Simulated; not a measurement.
# K2Te: the cell at several levels of theory, part 2 of 3

Plane waves.

## Step 4: PBEsol: cell and atoms

It starts from the cell of step 2.

input.yaml

```yaml
crystal:
  lattice:
    - [0.0, 4.1149132948, 4.1149132948]
    - [4.1149132948, 0.0, 4.1149132948]
    - [4.1149132948, 4.1149132948, 0.0]
  atoms:
    - { symbol: K, position: [0.25, 0.25, 0.25] }
    - { symbol: K, position: [0.75, 0.75, 0.75] }
    - { symbol: Te, position: [0.0, 0.0, 0.0] }
kpoints:
  mp_grid: { grid: [6, 6, 6] }
hamiltonian:
  xc: pbesol
scf:
  occupations: { method: fermi_dirac, width: 0.02 }
relax:
  f_tol: 0.005
  cell: {}
```

Started as:

```bash
$ dft run input.yaml --threads 2 --pin off --max-ram 2211MiB --backend cpu --events-out ev --progress --plain --runs-dir out
```

The log of the run:

```text
Warning: RAYON_NUM_THREADS=2 ignored (pool sized by the plan → 2); use --threads N
Engine: dft, x86_64-unknown-linux-gnu
Pseudopotentials: kind: paw
Pseudopotential: K, paw, valence charge 9, recommended cutoff 420 eV (normal), K.paw
Pseudopotential: Te, paw, valence charge 16, recommended cutoff 420 eV (normal), Te.paw
Functional definition: PBEsol
  exchange = pbesol_x
  correlation = pbesol_c
Crystal: 3 atoms, lattice volume = 139.352 Å³
Basis set: ecut = 420 eV, 2733 PW (Γ), exchange–correlation on 80×80×80 points (8 copies of the dense FFT grid, shifted against one another)
Bands: 21, of which v1, the nominal top of the filled ones, is band 17 counted from 1 (16 counted from 0)
Symmetry: 48 space group operations
Space group: Fm-3m (ITA 225), of the structure as read, at distance tolerance 5.2e-5 Å
k-points: 16 of 216
Non-local potential: K, projectors of the file, l = 0: 3, l = 1: 2, l = 2: 2
Non-local potential: Te, projectors of the file, l = 0: 2, l = 1: 2, l = 2: 2, l = 3: 2
PAW form: soft (Blöchl's): semilocal exchange-correlation on the pseudo side does not see the compensation charge
PAW frozen core: K, regenerated for the run's functional, and the local potential with it (the file was generated under x = pbe(κ = 0.804, μ = 0.2195149727645171), c = pbe(β = 0.06672455060314922))
PAW frozen core: Te, regenerated for the run's functional, and the local potential with it (the file was generated under x = pbe(κ = 0.804, μ = 0.2195149727645171), c = pbe(β = 0.06672455060314922))
PAW one-centre angular grid: K, 110 points (default); XC on 64 Gauss nodes
PAW one-centre angular grid: Te, 590 points (default); XC on 64 Gauss nodes
Initial density: superposition of atomic densities (neutral atoms: chi_scale 0, normalization atom), corrected by the library's trained network
Initial wavefunctions: pseudopotential atomic-orbital guess
Functional: x = pbesol(κ = 0.804, μ = 0.12345679012345678), c = pbesol(β = 0.046)
SCF iter   1: F=—  HF=-9936.563623 eV  |F-HF|=—  |Δ(HF+E_count)|=         —  Δρ=1.75e-3  dr2=3.12e-3  ethr=1.77e-3  ⟨swp⟩=7.1  Hψ=1776  notcnv=0
preconditioner: auto → none  [insulator: Δε(μ)=2.078 eV  Ē_g=13.343 eV  σ=0.020 eV  W_gap=1.00  n_scr=14 (ndim 8)  ℏωp=14.1 eV  f_vac=0.198  D(μ)=0.00/eV (n_scr^D=0)  ε∞_Penn≈2.1]
SCF iter   2: F=—  HF=-9936.561560 eV  |F-HF|=—  |Δ(HF+E_count)|=   2.06e-3  Δρ=7.30e-4  dr2=3.38e-4  ethr=9.18e-6  ⟨swp⟩=2.2  Hψ=724  notcnv=0
SCF iter   3: F=—  HF=-9936.561856 eV  |F-HF|=—  |Δ(HF+E_count)|=   2.95e-4  Δρ=2.05e-4  dr2=4.51e-5  ethr=9.94e-7  ⟨swp⟩=2.1  Hψ=663  notcnv=0
SCF iter   4: F=—  HF=-9936.561907 eV  |F-HF|=—  |Δ(HF+E_count)|=   5.11e-5  Δρ=5.38e-5  dr2=1.29e-5  ethr=1.33e-7  ⟨swp⟩=3.0  Hψ=616  notcnv=0
SCF iter   5: F=—  HF=-9936.561912 eV  |F-HF|=—  |Δ(HF+E_count)|=   5.45e-6  Δρ=1.41e-5  dr2=3.77e-7  ethr=3.78e-8  ⟨swp⟩=2.0  Hψ=400  notcnv=0
SCF iter   6: F=-9936.561914 eV  HF=-9936.561913 eV  |F-HF|=9.79e-8  |Δ(HF+E_count)|=   1.19e-6  Δρ=3.88e-6  dr2=2.66e-8  ethr=2.94e-10  ⟨swp⟩=5.1  Hψ=1135  notcnv=0
SCF 1 converged in 6 iterations: F = -9936.561914 eV  dr2 = 2.66e-8
relax step   1: F+E_penalty+E_count = -9936.56191358 eV  Δ(F+E_penalty+E_count) = +0.000e0 eV  max|allowed force component| = 3.084e-18 eV/Å  Δτ_max = 0.0000 Å  P = -0.645 GPa  Ω = 139.352 Å³  (6 SCF iters, dr2 threshold 1.00e-7 eV, accepted)
Crystal: 3 atoms, lattice volume = 136.471 Å³
Basis set: ecut = 420 eV, 2685 PW (Γ), exchange–correlation on 80×80×80 points (8 copies of the dense FFT grid, shifted against one another)
Initial density: handed on by an earlier stage of this run
Initial wavefunctions: those handed on with the density
iter 1 solved again at ethr=1.44e-6 eV; its pass at ethr=3.10e-3 eV (dr2=4.90e-4 eV) is discarded
SCF iter   1: F=—  HF=-9936.571504 eV  |F-HF|=—  |Δ(HF+E_count)|=         —  Δρ=4.24e-4  dr2=5.51e-4  ethr=1.44e-6  ⟨swp⟩=2.1  Hψ=2163  notcnv=0
preconditioner: auto → none  [insulator: Δε(μ)=2.074 eV  Ē_g=13.364 eV  σ=0.020 eV  W_gap=1.00  n_scr=14 (ndim 8)  ℏωp=14.2 eV  f_vac=0.187  D(μ)=0.00/eV (n_scr^D=0)  ε∞_Penn≈2.1]
SCF iter   2: F=—  HF=-9936.571395 eV  |F-HF|=—  |Δ(HF+E_count)|=   1.09e-4  Δρ=1.51e-4  dr2=7.69e-5  ethr=1.44e-6  ⟨swp⟩=3.0  Hψ=703  notcnv=0
SCF iter   3: F=—  HF=-9936.571405 eV  |F-HF|=—  |Δ(HF+E_count)|=   9.48e-6  Δρ=7.97e-5  dr2=1.45e-5  ethr=2.26e-7  ⟨swp⟩=2.0  Hψ=400  notcnv=0
SCF iter   4: F=-9936.571425 eV  HF=-9936.571424 eV  |F-HF|=4.40e-8  |Δ(HF+E_count)|=   1.98e-5  Δρ=1.13e-5  dr2=2.01e-7  ethr=8.82e-10  ⟨swp⟩=4.0  Hψ=1385  notcnv=0
SCF 2 converged in 4 iterations: F = -9936.571425 eV  dr2 = 2.01e-7
relax step   2: F+E_penalty+E_count = -9936.57142451 eV  Δ(F+E_penalty+E_count) = -9.511e-3 eV  max|allowed force component| = 3.547e-17 eV/Å  Δτ_max = 0.0000 Å  P = -0.397 GPa  Ω = 136.471 Å³  energy of the carried Pulay correction = +1.058e-4 eV  (4 SCF iters, dr2 threshold 3.00e-7 eV, accepted)
Crystal: 3 atoms, lattice volume = 132.112 Å³
Basis set: ecut = 420 eV, 2637 PW (Γ), exchange–correlation on 80×80×80 points (8 copies of the dense FFT grid, shifted against one another)
iter 1 solved again at ethr=3.06e-6 eV; its pass at ethr=3.10e-3 eV (dr2=1.04e-3 eV) is discarded
SCF iter   1: F=—  HF=-9936.576759 eV  |F-HF|=—  |Δ(HF+E_count)|=         —  Δρ=6.48e-4  dr2=1.18e-3  ethr=3.06e-6  ⟨swp⟩=2.1  Hψ=2125  notcnv=0
preconditioner: auto → none  [insulator: Δε(μ)=2.135 eV  Ē_g=13.390 eV  σ=0.020 eV  W_gap=1.00  n_scr=14 (ndim 8)  ℏωp=14.4 eV  f_vac=0.181  D(μ)=0.00/eV (n_scr^D=0)  ε∞_Penn≈2.2]
SCF iter   2: F=—  HF=-9936.576542 eV  |F-HF|=—  |Δ(HF+E_count)|=   2.16e-4  Δρ=2.30e-4  dr2=1.67e-4  ethr=3.06e-6  ⟨swp⟩=3.0  Hψ=723  notcnv=0
SCF iter   3: F=—  HF=-9936.576575 eV  |F-HF|=—  |Δ(HF+E_count)|=   3.22e-5  Δρ=1.24e-4  dr2=3.38e-5  ethr=4.90e-7  ⟨swp⟩=2.0  Hψ=400  notcnv=0
SCF iter   4: F=—  HF=-9936.576621 eV  |F-HF|=—  |Δ(HF+E_count)|=   4.60e-5  Δρ=1.71e-5  dr2=5.25e-7  ethr=9.93e-8  ⟨swp⟩=2.0  Hψ=397  notcnv=0
SCF iter   5: F=-9936.576621 eV  HF=-9936.576621 eV  |F-HF|=5.99e-8  |Δ(HF+E_count)|=   3.75e-7  Δρ=4.12e-6  dr2=1.99e-8  ethr=8.82e-10  ⟨swp⟩=4.8  Hψ=1148  notcnv=0
SCF 3 converged in 5 iterations: F = -9936.576621 eV  dr2 = 1.99e-8
relax step   3: F+E_penalty+E_count = -9936.57662111 eV  Δ(F+E_penalty+E_count) = -5.197e-3 eV  max|allowed force component| = 3.701e-17 eV/Å  Δτ_max = 0.0000 Å  P = +0.040 GPa  Ω = 132.112 Å³  energy of the carried Pulay correction = +2.701e-4 eV  (5 SCF iters, dr2 threshold 3.00e-7 eV, accepted)
Initial wavefunctions: pseudopotential atomic-orbital guess (no wavefunctions were taken with the density)
iter 1 solved again at ethr=1.74e-7 eV; its pass at ethr=3.10e-3 eV (dr2=5.90e-5 eV) is discarded
SCF iter   1: F=—  HF=-9936.576348 eV  |F-HF|=—  |Δ(HF+E_count)|=         —  Δρ=2.25e-5  dr2=1.19e-7  ethr=1.74e-7  ⟨swp⟩=3.1  Hψ=2694  notcnv=0
preconditioner: auto → none  [insulator: Δε(μ)=2.170 eV  Ē_g=13.395 eV  σ=0.020 eV  W_gap=1.00  n_scr=14 (ndim 8)  ℏωp=14.4 eV  f_vac=0.183  D(μ)=0.00/eV (n_scr^D=0)  ε∞_Penn≈2.2]
SCF iter   2: F=—  HF=-9936.576350 eV  |F-HF|=—  |Δ(HF+E_count)|=   2.17e-6  Δρ=1.03e-5  dr2=3.25e-8  ethr=3.51e-10  ⟨swp⟩=2.1  Hψ=612  notcnv=0
SCF iter   3: F=—  HF=-9936.576350 eV  |F-HF|=—  |Δ(HF+E_count)|=   5.63e-8  Δρ=2.23e-6  dr2=9.85e-9  ethr=9.57e-11  ⟨swp⟩=2.9  Hψ=515  notcnv=0
SCF iter   4: F=—  HF=-9936.576350 eV  |F-HF|=—  |Δ(HF+E_count)|=  9.28e-11  Δρ=7.88e-7  dr2=4.29e-10  ethr=2.90e-11  ⟨swp⟩=2.8  Hψ=500  notcnv=0
SCF iter   5: F=—  HF=-9936.576350 eV  |F-HF|=—  |Δ(HF+E_count)|=   1.01e-9  Δρ=1.43e-7  dr2=3.43e-11  ethr=1.26e-12  ⟨swp⟩=3.0  Hψ=624  notcnv=0
SCF iter   6: F=-9936.576350 eV  HF=-9936.576350 eV  |F-HF|=9.09e-12  |Δ(HF+E_count)|=  5.46e-11  Δρ=4.02e-8  dr2=3.35e-12  ethr=1.00e-12  ⟨swp⟩=6.2  Hψ=1348  notcnv=0
SCF 4 converged in 6 iterations: F = -9936.576350 eV  dr2 = 3.35e-12
relax step   4: F+E_penalty+E_count = -9936.57635017 eV  Δ(F+E_penalty+E_count) = +2.709e-4 eV  max|allowed force component| = 2.891e-17 eV/Å  Δτ_max = 0.0000 Å  P = +0.039 GPa  Ω = 132.112 Å³  stress off target by 3.94e-2 GPa  SCF on the basis re-selected at this cell (its energy is not comparable with the rows above)  (6 SCF iters)
basis re-selected at this cell: Δ(F+E_penalty+E_count) = +2.709e-4 eV, ΔP = -0.000 GPa vs the last step (what re-selecting the basis moved, of the pressure what is left beyond the Pulay correction that the steps carried, after the strain that the cell walked since its last selection, with what the two solves' SCF thresholds leave and, on support functions, any second-order correction that the steps lacked; it is no measure of the basis error at this ecutwfc). This SCF's stress stands 3.94e-2 GPa from its target on what of the cell is left free (relax.cell.stress_tol is 5.00e-2 GPa) and its largest allowed force component is 2.89e-17 eV/Å (relax.f_tol is 5.00e-3 eV/Å): within both
SCF converged after 6 iterations
Free energy (F): -9936.576350 eV
Harris-Foulkes:  -9936.576350 eV  (|F-HF|=9.09e-12)
Internal energy: -9936.576350 eV  (E = F + TS)
E sigma→0 (E₀):  -9936.576350 eV
Fermi energy:    3.758925 eV
--- Per-component energies (eV) ---
  E_band       = -542.028019
  E_kinetic    = 689.092916
  E_local      = -3063.761696  (includes V_loc(G=0)·N_el)
  E_nonlocal   = -280.060501
  E_hartree    = 1492.530992
  E_xc         = -390.621004
  E_vxc        = -431.947367  (∫ρ·V_xc dr)
  E_paw        = -6109.081661  (= ΣΔE_a)
  E_vpaw       = -440.413126  (= ΣTr[D̂ρ^β])
  E_aug_tail   = -0.000217  (compensation charges beyond the density's cutoff)
  E_ewald      = -2275.265765
  E_core_change = 0.590586  (= ΣΔE_core)
  E_smearing   = -0.000000  (= −TS)
  E_closure    = 0.000000  (closes the sum)
  Σ components = -9936.576350   (vs F -9936.576350, Δ=0.00e0)
--- Forces (eV/Å), atoms counted from 1 ---
  atom   1  K      0.00000000     0.00000000     0.00000000
  atom   2  K     -0.00000000    -0.00000000    -0.00000000
  atom   3  Te    -0.00000000     0.00000000     0.00000000
  max |Σ_I F_I| component: 1.39e-17 eV/Å
--- Stress (GPa, compression-positive) ---
        0.039372      -0.000000      -0.000000
       -0.000000       0.039372      -0.000000
        0.000000      -0.000000       0.039372
  P = ⅓ Tr σ = 0.0394 GPa (0.394 kbar)
--- Relaxed structure (3 steps of the walk, 3 accepted, 1 SCFs on fresh bases) ---
  F+E_penalty+E_count = -9936.57635017 eV   max|allowed force component| = 2.891e-17 eV/Å   (the final SCF, on the basis selected at the relaxed cell)
  cell:  # Å, volume = 132.1122 Å³
    - [6.878752244409047e-34, 4.0423851992511075, 4.0423851992511075]
    - [4.0423851992511075, -6.432907191530682e-34, 4.0423851992511075]
    - [4.0423851992511075, 4.0423851992511075, 1.910764512335843e-35]
  atoms:
    - { symbol: K, position: [0.25, 0.25, 0.25] }
    - { symbol: K, position: [0.75, 0.75, 0.75] }
    - { symbol: Te, position: [-1.989155463856155e-34, 1.8201422545089003e-34, 3.900304831090502e-35] }
```

It took 4.2 s on 2 threads of Intel Xeon Platinum 8488C (Sapphire Rapids), shared host; peak memory 0.54 GiB.

The path of the relaxation:

```
step  energy change (meV/atom)  largest force (eV/Å)  pressure (GPa)  volume (Å³/atom)
   1                       0.0                0.0000           -0.64            46.451
   2                      -3.2                0.0000           -0.40            45.490
   3                      -4.9                0.0000            0.04            44.037
   4                      -4.8                0.0000            0.04            44.037
```

Step 4 solves the same cell on a plane-wave basis chosen anew, so the energy can jump there without a move.

The table lists every geometry solved, with passes on a fresh basis, whose energies don't compare exactly with the rows above.

|  | before | after | change |
| --- | --- | --- | --- |
| a (Å) | 8.230 | 8.085 | -1.76 % |
| volume (Å³/atom) | 46.451 | 44.037 | -5.20 % |
| shortest distance (Å) | 3.564 | 3.501 | -1.76 % |
| space group | Fm-3m | Fm-3m | same |

(Continued in part 3 of 3.)
